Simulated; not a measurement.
# KI: further runs on the relaxed cell, part 2 of 2

Aim: for KI, repeat the electronic structure at other levels of theory.

DFT PBE, scalar-relativistic, plane waves, PAW. The steps go on from the part before. Steps at another level of theory say so in their titles or inputs.

### 4 Levels beside the edges (r2SCAN)

input.yaml

```yaml
crystal:
  lattice:
    - [0.0, 3.5881823034, 3.5881823034]
    - [3.5881823034, 0.0, 3.5881823034]
    - [3.5881823034, 3.5881823034, 0.0]
  atoms:
    - { symbol: K, position: [0.0, 0.0, 0.0] }
    - { symbol: I, position: [0.5, 0.5, 0.5] }
basis:
  ecutwfc: 500
kpoints:
  mp_grid: { grid: [6, 6, 6] }
hamiltonian:
  xc: r2scan
scf:
  occupations: { method: gaussian, width: 0.02 }
output:
  forces: false
  stress: false
  eigenvalues: true
  eigenstates:
    kpoints:
      - [0.0, 0.0, 0.0]
      - [0.0, 0.011421539, 0.011421539]
      - [0.0, -0.011421539, -0.011421539]
      - [0.011421539, 0.0, 0.011421539]
      - [-0.011421539, 0.0, -0.011421539]
      - [0.011421539, 0.011421539, 0.0]
      - [-0.011421539, -0.011421539, 0.0]
      - [0.008076248, 0.008076248, 0.016152495]
      - [-0.008076248, -0.008076248, -0.016152495]
      - [0.008076248, 0.016152495, 0.008076248]
      - [-0.008076248, -0.016152495, -0.008076248]
      - [0.016152495, 0.008076248, 0.008076248]
      - [-0.016152495, -0.008076248, -0.008076248]
      - [0.013188457, 0.013188457, 0.013188457]
      - [-0.013188457, -0.013188457, -0.013188457]
      - [0.0, 0.0, 0.0]
      - [0.0, 0.011421539, 0.011421539]
      - [0.0, -0.011421539, -0.011421539]
      - [0.011421539, 0.0, 0.011421539]
      - [-0.011421539, 0.0, -0.011421539]
      - [0.011421539, 0.011421539, 0.0]
      - [-0.011421539, -0.011421539, 0.0]
      - [0.008076248, 0.008076248, 0.016152495]
      - [-0.008076248, -0.008076248, -0.016152495]
      - [0.008076248, 0.016152495, 0.008076248]
      - [-0.008076248, -0.016152495, -0.008076248]
      - [0.016152495, 0.008076248, 0.008076248]
      - [-0.016152495, -0.008076248, -0.008076248]
      - [0.013188457, 0.013188457, 0.013188457]
      - [-0.013188457, -0.013188457, -0.013188457]
    e_range: [-5.994418, 5.994418]
checkpoint:
  read: start.run
  write: ck
  compress: false
  write_wavefunctions: false
  write_every: 100000
```

Launch:

```
> dft run input.yaml --threads 1 --pin off --max-ram 2560MiB --backend cpu --events-out ev --progress --plain --runs-dir out
```

Log:

```text
Warning: RAYON_NUM_THREADS=1 ignored (pool sized by the plan → 1); use --threads N
Engine: dft, x86_64-unknown-linux-gnu
Pseudopotentials: kind: paw
Pseudopotential: K, paw, valence charge 9, recommended cutoff 500 eV (meta_gga), K.paw
Pseudopotential: I, paw, valence charge 17, recommended cutoff 500 eV (meta_gga), I.paw
Functional definition: r2SCAN
  parameter k0 = 0.174
  parameter k1 = 0.065
  parameter a1 = 4.9479
  exchange = r2scan_x(k0 = k0, k1 = k1, a1 = a1)
  correlation = r2scan_c
Crystal: 2 atoms, lattice volume = 92.396 Å³
Basis set: ecut = 500 eV, 2397 PW (Γ), exchange–correlation on 160×160×160 points (64 copies of the dense FFT grid, shifted against one another)
Bands: 17, of which v1, the nominal top of the filled ones, is band 13 counted from 1 (12 counted from 0)
Symmetry: 48 space group operations
Space group: Fm-3m (ITA 225), of the structure as read, at distance tolerance 4.5e-5 Å
k-points: 16 of 216
Non-local potential: K, projectors of the file, l = 0: 3, l = 1: 2, l = 2: 2
Non-local potential: I, projectors of the file, l = 0: 2, l = 1: 2, l = 2: 2, l = 3: 2
PAW form: soft (Blöchl's): semilocal exchange-correlation on the pseudo side does not see the compensation charge
PAW frozen core: K, regenerated for the run's functional (the file was generated under x = pbe(κ = 0.804, μ = 0.2195149727645171), c = pbe(β = 0.06672455060314922))
PAW frozen core: I, regenerated for the run's functional (the file was generated under x = pbe(κ = 0.804, μ = 0.2195149727645171), c = pbe(β = 0.06672455060314922))
PAW one-centre angular grid: K, 302 points (default); XC on 160 Gauss nodes
PAW one-centre angular grid: I, 590 points (default); XC on 160 Gauss nodes
Initial density: read from a saved state, or passed on in memory by an earlier SCF of this step, an earlier step, the calling program or the single point that the run made first
Stability of the state it starts from, as read at its close in the unpolarized treatment: not read negative (Ritz values of 1 − χ₀K, real part plus size of imaginary part, from 0.95 to 1.4, by its mixing steps under the symmetry group of the SCF that read it)
Initial wavefunctions: pseudopotential atomic-orbital guess
Functional: x = r2scan, c = r2scan; τ floored in thin density (d = 2e-4 eV/Å³)
iter 1 solved again at ethr=3.79e-7 eV; its pass at ethr=3.10e-3 eV (dr2=9.87e-5 eV) is discarded
SCF iter   1: F=—  HF=-9073.917304 eV  |F-HF|=—  |Δ(HF+E_count)|=         —  Δρ=2.23e-6  dr2=4.97e-9  dr2_τ=3.56e-10  ethr=3.79e-7  ⟨swp⟩=2.9  Hψ=2350  notcnv=0
eigensolver tolerance schedule: the retry pair's looser diagonalisation over-reported the residual by 19847.84 of it (diagonalisation noise at an unbounded share of the residual, at the tolerance the schedule requests for it); recorded, not acted on — ethr = c·dr2/N_el stays at c = 1.0e-1
preconditioner: auto → none  [insulator: Δε(μ)=4.494 eV  Ē_g=14.475 eV  σ=0.020 eV  W_gap=1.00  n_scr=14 (ndim 8)  ℏωp=14.5 eV  f_vac=0.162  D(μ)=0.00/eV (n_scr^D=0)  ε∞_Penn≈2.0]
SCF iter   2: F=-9073.917304 eV  HF=-9073.917304 eV  |F-HF|=3.64e-10  |Δ(HF+E_count)|=   4.05e-8  Δρ=1.07e-6  dr2=2.67e-10  dr2_τ=1.06e-10  ethr=1.91e-11  ⟨swp⟩=6.5  Hψ=1191  notcnv=0
SCF 1 converged in 2 iterations: F = -9073.917304 eV  dr2 = 2.67e-10
NSCF: frozen V_eff on 30 k-points
SCF converged after 2 iterations
Free energy (F): -9073.917304 eV
Harris-Foulkes:  -9073.917304 eV  (|F-HF|=3.64e-10)
Internal energy: -9073.917304 eV  (E = F + TS)
E sigma→0 (E₀):  -9073.917304 eV
Fermi energy:    3.816122 eV
--- Per-component energies (eV) ---
  E_band       = -552.862684
  E_kinetic    = 442.271974
  E_local      = -2882.812031  (includes V_loc(G=0)·N_el)
  E_nonlocal   = -77.436283
  E_hartree    = 1363.006640
  E_xc         = -254.848743
  E_vxc        = -326.168778  (∫ρ·V_xc dr)
  E_paw        = -5627.483256  (= ΣΔE_a)
  E_vpaw       = -454.322950  (= ΣTr[D̂ρ^β])
  E_aug_tail   = -0.000036  (compensation charges beyond the density's cutoff)
  E_vtau       = 19.592164  (kinetic-family band-sum trace: ∫τ·v_τ [+ j·A + Jᵃ·Aᵃ] dr)
  E_ewald      = -2036.492436
  E_core_change = -0.123132  (= ΣΔE_core)
  E_smearing   = -0.000000  (= −TS)
  E_closure    = -0.000000  (closes the sum)
  Σ components = -9073.917304   (vs F -9073.917304, Δ=0.00e0)
--- Band table (eV; the first three rows and the last of 16) ---
  k-point 0: bands = ["-41.9918", "-41.9918", "-41.9885", "-41.9885", "-41.9885", "-28.0993", "-10.8086", "-10.8086", "-10.8086", "-9.1687", "1.5689", "1.5689", "1.5689", "6.0633", "8.6489", "8.6489", "8.6489"]
  k-point 1: bands = ["-41.9918", "-41.9918", "-41.9884", "-41.9884", "-41.9884", "-28.0988", "-10.8407", "-10.8090", "-10.8090", "-9.1068", "1.1956", "1.4892", "1.4892", "6.6531", "8.5248", "8.9411", "8.9411"]
  k-point 2: bands = ["-41.9918", "-41.9918", "-41.9884", "-41.9884", "-41.9884", "-28.0981", "-10.8995", "-10.8098", "-10.8098", "-8.9869", "0.6042", "1.3399", "1.3399", "7.3924", "9.0674", "9.6437", "9.6437"]
  k-point 15: bands = ["-41.9918", "-41.9918", "-41.9884", "-41.9884", "-41.9884", "-28.0972", "-10.8424", "-10.8395", "-10.8287", "-8.9983", "0.7475", "1.0412", "1.0739", "7.7364", "8.5776", "9.4461", "10.5092"]
```

It took 9.5 s on 1 thread of Intel Xeon at 2.70GHz, shared host; peak memory 0.53 GiB.

The search puts the valence top at k = (0.000, 0.000, 0.000) and the conduction bottom at (0.000, 0.000, 0.000), 4.49 eV apart.

Effective masses from the curvature, by central differences over 0.02 1/Å, in electron masses along Cartesian directions (n/a: flat, of the wrong sign, or not an extremum):

| carrier | band | x | y | z | [110] | [101] | [011] | [111] |
| --- | --- | --- | --- | --- | --- | --- | --- | --- |
| hole | 13 | 2.76 | 2.76 | 2.76 | 2.76 | 2.76 | 2.76 | 2.73 |
| hole | 12 | 2.76 | 2.76 | 2.76 | 2.71 | 2.71 | 2.71 | 2.73 |
| hole | 11 | 0.53 | 0.53 | 0.53 | 0.54 | 0.54 | 0.54 | 0.54 |
| electron | 14 | 0.34 | 0.34 | 0.34 | 0.34 | 0.34 | 0.34 | 0.34 |

Spin-orbit coupling is left out. With atoms this heavy it splits and remixes the bands at the edges, so these masses, of holes above all, would change.

### 5 The same geometry with PBE with spin-orbit coupling

input.yaml

```yaml
crystal:
  lattice:
    - [0.0, 3.5881823034, 3.5881823034]
    - [3.5881823034, 0.0, 3.5881823034]
    - [3.5881823034, 3.5881823034, 0.0]
  atoms:
    - { symbol: K, position: [0.0, 0.0, 0.0] }
    - { symbol: I, position: [0.5, 0.5, 0.5] }
basis:
  ecutwfc: 420
kpoints:
  mp_grid: { grid: [6, 6, 6] }
  band_path:
    path:
      - [[0.0, 0.0, 0.0], [0.5, 0.0, 0.5], [0.625, 0.25, 0.625]]
      - [[0.375, 0.375, 0.75], [0.0, 0.0, 0.0], [0.5, 0.5, 0.5], [0.5, 0.25, 0.75], [0.5, 0.0, 0.5]]
    npoints: 10
hamiltonian:
  xc: pbe
scf:
  occupations: { method: gaussian, width: 0.02 }
output:
  forces: true
  stress: true
  eigenvalues: true
  populations: true
  dos: { projected: true, de: 0.02 }
  bader: false
magnetization:
  noncollinear: true
  spin_orbit: true
```

Launch:

```
> dft run input.yaml --threads 1 --pin off --max-ram 2560MiB --backend cpu --events-out ev --progress --plain --runs-dir out
```

Log, shortened:

```text
Warning: RAYON_NUM_THREADS=1 ignored (pool sized by the plan → 1); use --threads N
[...]
Pseudopotentials: kind: paw_fr
Pseudopotential: K, paw_fr, valence charge 9, recommended cutoff 420 eV (normal), K.paw#standard-fr
Pseudopotential: I, paw_fr, valence charge 17, recommended cutoff 420 eV (normal), I.paw#standard-fr
Functional definition: PBE
[...]
non-collinear run that drives no moment, with spin-orbit: no starting moment large enough to seed its density (crystal.atoms[].spin), no starting occupations that ask for one, no magnetisation constraint and no magnetic field, so the semilocal B_xc is pinned to zero
Crystal: 2 atoms, lattice volume = 92.396 Å³
Basis set: ecut = 420 eV, 1807 PW (Γ), exchange–correlation on 72×72×72 points (8 copies of the dense FFT grid, shifted against one another)
Bands: 34, of which v1, the nominal top of the filled ones, is band 26 counted from 1 (25 counted from 0)
[...]
NSCF: frozen V_eff on 62 k-points
SCF converged after 7 iterations
Magnetization: |M| = 0.0000 μB,  M = (+0.0000, +0.0000, +0.0000) μB
Absolute magnetization: 0.0000 μB (∫|m|)
  site 0: m = (+0.0000, +0.0000, +0.0000) μB, |m| = 0.0000 μB  (R = 1.48 Å)
  site 1: m = (+0.0000, +0.0000, +0.0000) μB, |m| = 0.0000 μB  (R = 1.48 Å)
Free energy (F): -9056.754679 eV
[...]
E sigma→0 (E₀):  -9056.754679 eV
Fermi energy:    3.998487 eV
[...]
--- Forces (eV/Å), atoms counted from 1 ---
  atom   1  K     -0.00000000     0.00000000     0.00000000
  atom   2  I      0.00000000     0.00000000     0.00000000
[...]
--- Stress (GPa, compression-positive) ---
        0.038701      -0.000000      -0.000000
        0.000000       0.038701      -0.000000
       -0.000000       0.000000       0.038701
  P = ⅓ Tr σ = 0.0387 GPa (0.387 kbar)
--- Band table (eV; the first three rows and the last of 16) ---
[...]
--- Löwdin populations: 2 sites ---
  site symbol       q [e]
     0      K      8.3009
     1      I     17.6509
  spilling = 0.001855 (of n_electrons = 26.000000)
```

Wall time 54 s (1 thread of Intel Xeon at 2.70GHz, shared host); peak memory 0.55 GiB.

By site:

| atom | Löwdin electrons |
| --- | --- |
| K1 | 8.30 |
| I2 | 17.65 |

bands.tsv at the labelled points (eV, zero at the valence-band top; the bands nearest the gap):

| point | band 23 | band 24 | band 25 | band 26 | band 27 | band 28 | band 29 | band 30 |
| --- | --- | --- | --- | --- | --- | --- | --- | --- |
| Γ | 0.00 | 0.00 | 0.00 | 0.00 | 3.54 | 3.54 | 6.20 | 6.20 |
| X | -0.71 | -0.71 | -0.37 | -0.37 | 4.69 | 4.69 | 5.35 | 5.35 |
| U | -0.81 | -0.81 | -0.49 | -0.49 | 5.31 | 5.31 | 6.18 | 6.18 |
| K | -0.81 | -0.81 | -0.49 | -0.49 | 5.31 | 5.31 | 6.18 | 6.18 |
| Γ | 0.00 | 0.00 | 0.00 | 0.00 | 3.54 | 3.54 | 6.20 | 6.20 |
| L | -0.77 | -0.77 | -0.32 | -0.32 | 5.16 | 5.16 | 7.23 | 7.23 |
| W | -0.74 | -0.74 | -0.64 | -0.64 | 6.06 | 6.06 | 6.17 | 6.17 |
| X | -0.71 | -0.71 | -0.37 | -0.37 | 4.69 | 4.69 | 5.35 | 5.35 |

Highest filled and lowest empty level along the path:

```
distance (1/Å)  highest filled (eV)  lowest empty (eV)
          0.00                 0.00               3.54
          0.35                -0.15               4.51
          0.70                -0.34               4.79
          0.94                -0.38               4.72
          1.06                -0.44               4.95
          1.19                -0.49               5.31
          1.46                -0.41               5.79
          1.84                -0.11               4.25
          2.19                -0.01               3.61
          2.49                -0.17               4.62
          2.80                -0.32               5.14
          3.06                -0.38               5.37
          3.31                -0.53               5.94
          3.53                -0.62               5.87
          3.71                -0.49               5.09
          3.89                -0.37               4.71
```

Counts of states by energy window (eV from the valence-band top), total and by projection:

```csv
from,to,total,K 4s,I 5p
-8,-7,0.00,0.00,0.00
-7,-6,0.00,0.00,0.00
-6,-5,0.00,0.00,0.00
-5,-4,0.00,0.00,0.00
-4,-3,0.00,0.00,0.00
-3,-2,0.00,0.00,0.00
-2,-1,2.00,0.12,1.85
-1,0,4.00,0.09,3.85
0,1,0.01,0.00,0.01
1,2,0.00,0.00,0.00
2,3,0.00,0.00,0.00
3,4,0.01,0.01,0.00
4,5,0.37,0.21,0.02
5,6,2.41,0.59,0.07
```

The solved bands begin to run out at 6.2 eV, so nothing above is shown.

A further 20 or so states lie below the table's range.

### 6 Seeking the band edges over the whole zone (PBE with spin-orbit coupling)

input.yaml

```yaml
crystal:
  lattice:
    - [0.0, 3.5881823034, 3.5881823034]
    - [3.5881823034, 0.0, 3.5881823034]
    - [3.5881823034, 3.5881823034, 0.0]
  atoms:
    - { symbol: K, position: [0.0, 0.0, 0.0] }
    - { symbol: I, position: [0.5, 0.5, 0.5] }
basis:
  ecutwfc: 420
kpoints:
  mp_grid: { grid: [6, 6, 6] }
  band_path: { path: [VBM, CBM], npoints: 2 }
hamiltonian:
  xc: pbe
scf:
  occupations: { method: gaussian, width: 0.02 }
output:
  forces: false
  stress: false
  eigenvalues: true
magnetization:
  noncollinear: true
  spin_orbit: true
checkpoint:
  read: start.run
  write: ck
  compress: false
  write_wavefunctions: false
  write_every: 100000
```

Launch:

```
> dft run input.yaml --threads 1 --pin off --max-ram 2560MiB --backend cpu --events-out ev --progress --plain --runs-dir out
```

Log, shortened:

```text
[...]
SCF converged after 3 iterations
Magnetization: |M| = 0.0000 μB,  M = (+0.0000, +0.0000, +0.0000) μB
Absolute magnetization: 0.0000 μB (∫|m|)
  site 0: m = (+0.0000, +0.0000, +0.0000) μB, |m| = 0.0000 μB  (R = 1.48 Å)
  site 1: m = (+0.0000, +0.0000, +0.0000) μB, |m| = 0.0000 μB  (R = 1.48 Å)
Free energy (F): -9056.754681 eV
[...]
E sigma→0 (E₀):  -9056.754681 eV
Fermi energy:    3.998452 eV
[...]
--- Band table (eV; the first three rows and the last of 16) ---
[...]
```

Wall time 33 s (1 thread of Intel Xeon at 2.70GHz, shared host); peak memory 0.47 GiB.

### 7 Eigenvalues a small step from each edge (PBE with spin-orbit coupling)

Changes to input.yaml since step 6:

```diff
@@ -12,3 +12,2 @@
   mp_grid: { grid: [6, 6, 6] }
-  band_path: { path: [VBM, CBM], npoints: 2 }
 hamiltonian:
@@ -21,2 +20,35 @@
   eigenvalues: true
+  eigenstates:
+    kpoints:
+      - [0.0, 0.0, 0.0]
+      - [0.0, 0.011421539, 0.011421539]
+      - [0.0, -0.011421539, -0.011421539]
+      - [0.011421539, 0.0, 0.011421539]
+      - [-0.011421539, 0.0, -0.011421539]
+      - [0.011421539, 0.011421539, 0.0]
+      - [-0.011421539, -0.011421539, 0.0]
+      - [0.008076248, 0.008076248, 0.016152495]
+      - [-0.008076248, -0.008076248, -0.016152495]
+      - [0.008076248, 0.016152495, 0.008076248]
+      - [-0.008076248, -0.016152495, -0.008076248]
+      - [0.016152495, 0.008076248, 0.008076248]
+      - [-0.016152495, -0.008076248, -0.008076248]
+      - [0.013188457, 0.013188457, 0.013188457]
+      - [-0.013188457, -0.013188457, -0.013188457]
+      - [0.0, 0.0, 0.0]
+      - [0.0, 0.011421539, 0.011421539]
+      - [0.0, -0.011421539, -0.011421539]
+      - [0.011421539, 0.0, 0.011421539]
+      - [-0.011421539, 0.0, -0.011421539]
+      - [0.011421539, 0.011421539, 0.0]
+      - [-0.011421539, -0.011421539, 0.0]
+      - [0.008076248, 0.008076248, 0.016152495]
+      - [-0.008076248, -0.008076248, -0.016152495]
+      - [0.008076248, 0.016152495, 0.008076248]
+      - [-0.008076248, -0.016152495, -0.008076248]
+      - [0.016152495, 0.008076248, 0.008076248]
+      - [-0.016152495, -0.008076248, -0.008076248]
+      - [0.013188457, 0.013188457, 0.013188457]
+      - [-0.013188457, -0.013188457, -0.013188457]
+    e_range: [-5.043862, 5.043862]
 magnetization:
```

Launch:

```
> dft run input.yaml --threads 1 --pin off --max-ram 2560MiB --backend cpu --events-out ev --progress --plain --runs-dir out
```

Log, shortened:

```text
[...]
NSCF: frozen V_eff on 30 k-points
SCF converged after 3 iterations
Magnetization: |M| = 0.0000 μB,  M = (+0.0000, +0.0000, +0.0000) μB
Absolute magnetization: 0.0000 μB (∫|m|)
  site 0: m = (+0.0000, +0.0000, +0.0000) μB, |m| = 0.0000 μB  (R = 1.48 Å)
  site 1: m = (+0.0000, +0.0000, +0.0000) μB, |m| = 0.0000 μB  (R = 1.48 Å)
Free energy (F): -9056.754681 eV
[...]
E sigma→0 (E₀):  -9056.754681 eV
Fermi energy:    3.998452 eV
[...]
--- Band table (eV; the first three rows and the last of 16) ---
[...]
```

Wall time 41 s (1 thread of Intel Xeon at 2.70GHz, shared host); peak memory 0.48 GiB.

The search puts the valence top at k = (0.000, 0.000, 0.000) and the conduction bottom at (0.000, 0.000, 0.000), 3.54 eV apart.

Effective masses from the curvature, by central differences over 0.02 1/Å, in electron masses along Cartesian directions (n/a: flat, of the wrong sign, or not an extremum):

| carrier | band | x | y | z | [110] | [101] | [011] | [111] |
| --- | --- | --- | --- | --- | --- | --- | --- | --- |
| hole | 26 spinor | 2.52 | 2.52 | 2.52 | 2.48 | 2.48 | 2.48 | 2.47 |
| hole | 25 spinor | 2.52 | 2.52 | 2.52 | 2.48 | 2.48 | 2.48 | 2.47 |
| hole | 24 spinor | 0.62 | 0.62 | 0.62 | 0.62 | 0.62 | 0.62 | 0.62 |
| hole | 23 spinor | 0.62 | 0.62 | 0.62 | 0.62 | 0.62 | 0.62 | 0.62 |
| electron | 27 spinor | 0.34 | 0.34 | 0.34 | 0.34 | 0.34 | 0.34 | 0.34 |
| electron | 28 spinor | 0.34 | 0.34 | 0.34 | 0.34 | 0.34 | 0.34 | 0.34 |

### 8 The levels side by side

| level | gap (eV) | pressure (GPa) | CPU time | against the first |
| --- | --- | --- | --- | --- |
| PBE | 3.86 | 0.0 | 22 s | × 1 |
| r2SCAN | 4.49 | -0.4 | 28 s | × 1.2 |
| PBE with spin-orbit coupling | 3.54 | 0.0 | 54 s | × 2.4 |

All at the geometry relaxed with the first. The spin-orbit run may use another mesh or path, so its gap and time are not quite like for like.

### 9 Outcome

This closing draws on all 2 parts.

| quantity | value |
| --- | --- |
| gap (r2SCAN) | 4.49 eV, direct on the path |
| Bader charges (r2SCAN) | K +0.84, I -0.84 e |
| gap over the zone (r2SCAN) | 4.49 eV, direct |
| valence top, conduction bottom (fractional k) (r2SCAN) | (0.000, 0.000, 0.000), (0.000, 0.000, 0.000) |
| hole masses (r2SCAN) | 0.53 to 2.76 m0 along the directions sampled |
| electron masses (r2SCAN) | 0.34 to 0.34 m0 along the directions sampled |
| gap (PBE with spin-orbit coupling) | 3.54 eV, direct on the path |
| gap over the zone (PBE with spin-orbit coupling) | 3.54 eV, direct |
| valence top, conduction bottom (fractional k) (PBE with spin-orbit coupling) | (0.000, 0.000, 0.000), (0.000, 0.000, 0.000) |
| hole masses (PBE with spin-orbit coupling) | 0.62 to 2.52 m0 along the directions sampled |
| electron masses (PBE with spin-orbit coupling) | 0.34 to 0.34 m0 along the directions sampled |

**Reading.** The gap runs from 3.54 eV with PBE with spin-orbit coupling to 4.49 eV with r2SCAN. Spin-orbit coupling moves it by -0.32 eV. For PBE: A measured gap of KI is 6.32 eV (a printed reference work, monograph); the calculated 3.86 eV misses it by -2.46 eV. It is a Kohn-Sham gap, without spin-orbit coupling. Semilocal functionals usually fall short of measured gaps. The other levels miss it by -1.83 eV (r2SCAN), -2.78 eV (PBE with spin-orbit coupling). PBE with spin-orbit coupling cost 2.4 times the CPU time of PBE on a shared host. Only the runs so marked include spin-orbit coupling; the others lack it, which matters for elements this heavy.
